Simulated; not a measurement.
# ZnCl2 under changes of volume

One of the cells (24.348 Å³/atom); the others are scaled copies at fixed shape and fractional positions:

```
Zn Cl
1.0
     1.88700    1.08946    5.92167
    -1.88700    1.08946    5.92167
     0.00000   -2.17892    5.92167
Zn Cl
1 2
Direct
  0.00000 0.00000 0.00000
  0.75000 0.75000 0.75000
  0.25000 0.25000 0.25000
```

- Program: an electronic-structure code
- Functional: PBE
- Potentials or basis: built-in PAW
- Cutoff: 420 eV (not typed: the program's choice for these potentials)
- k mesh: 8 × 8 × 8
- Occupations: fermi-dirac, width 0.05 eV
- Spin: no spin polarisation

| volume (Å³/atom) | energy over the lowest point (meV/atom) | pressure (GPa) | gap on the mesh (eV) | largest force (eV/Å) |
| --- | --- | --- | --- | --- |
| 22.887 | 0.00 | -3.9 | 3.42 | 0.895 |
| 23.374 | 12.94 | -4.6 | 3.32 | 0.972 |
| 23.861 | 27.90 | -5.2 | 3.23 | 1.043 |
| 24.348 | 44.62 | -5.8 | 3.14 | 1.107 |
| 24.835 | ? | ? | ? | ? |
| 25.322 | 82.45 | -6.6 | 2.97 | 1.217 |
| 25.809 | 103.18 | -7.0 | 2.89 | 1.264 |

Q: What does the run at 24.835 Å³/atom give?

A: Energy over the lowest point 62.87 meV/atom; pressure -6.2 GPa; gap on the mesh 3.05 eV; largest force 1.165 eV/Å.

Worked out: A Birch-Murnaghan fit of order 3 (a polynomial in V^(-2/3)) to the other rows has no minimum within the range. It gives 62.87 meV/atom at 24.835 Å³/atom, against the run's 62.87, and -dE/dV = -6.2 GPa, against -6.2. A straight line through the other rows of the gap, of slope -4.4 eV per unit of ln V, gives 3.06 eV, against the run's 3.05.

Energies are extrapolated to zero smearing.

Caveats: the cell's inner coordinates are idealised or old, which leaves forces on the atoms.

A mesh can miss the band edges.

Timing: 7 timed runs behind this (PBE single point; inputs of 3 atoms) took 2.7 to 4.1 s of wall time each (median 3.3 s), on 2 threads of Intel Xeon at 2.7 GHz. Launch command: `dft run input.yaml --threads 2 --pin off --max-ram 5120MiB --backend cpu --events-out ev --progress --plain --runs-dir out`. The hosts were shared, and the program was a development build.
